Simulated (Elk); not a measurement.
# YN: band structure with LDA

The system is YN.

```
Y N
1.0
     0.00000    2.64799    2.64799
     2.64799    0.00000    2.64799
     2.64799    2.64799    0.00000
Y N
1 1
Direct
  0.00000 0.00000 0.00000
  0.25000 0.25000 0.25000
```

The cell comes from a database or a generator and needn't be the stable form of this composition.

```yaml
Program: Elk 11.2.3 (patched build)
Task: band structure
Functional: LDA
Potentials_or_basis: APW+lo
rgkmax: 8
k_mesh: 9 × 9 × 9
Occupations: fermi-dirac, width 0.05 eV
Spin: no spin polarisation
Band_path: G-X-W-K-G-L-U-W-L-K
tasks: "[0, 21]"
Muffin-tin_radii: Y 2.39, N 1.65 bohr
gmaxvr: 14
lmaxapw: 9
lmaxo: 8
nrmtscf: 1.5
nempty: 8
epspot: 1e-06
epsengy: 1e-05
maxscl: 120
tforce: yes
```

* Band gap on the k mesh: 2.01 eV, indirect (least direct gap 2.22 eV)
* Band gap along the path: 1.95 eV, indirect (least direct gap 2.09 eV)

Levels at the corners of the path, in eV from the valence-band top:
```
point  band 5  band 6  band 7  band 8  band 9  band 10  band 11  band 12
    Γ  -11.60   -1.52   -1.52   -1.52    1.95     5.34     5.34     8.45
    X  -10.58   -2.59   -0.03   -0.03    2.18     5.05     6.87     7.33
    W  -10.56   -1.64   -1.07    0.00    2.09     4.39     6.44     7.50
    K  -10.58   -2.02   -0.44   -0.33    2.20     5.00     5.66     8.17
    Γ  -11.60   -1.52   -1.52   -1.52    1.95     5.34     5.34     8.45
    L  -10.84   -1.56   -1.04   -1.04    4.22     5.63     5.63     6.56
    U  -10.58   -2.02   -0.44   -0.33    2.20     5.00     5.66     8.17
    W  -10.56   -1.64   -1.07    0.00    2.09     4.39     6.44     7.50
    L  -10.84   -1.56   -1.04   -1.04    4.22     5.63     5.63     6.56
    K  -10.58   -2.02   -0.44   -0.33    2.20     5.00     5.66     8.17
```

It took 34 s on 2 threads of Arm Neoverse V1, with other jobs on the host, peak memory 0.09 GiB.

Expect the measured gap to be larger: semilocal functionals such as LDA lack the derivative discontinuity.
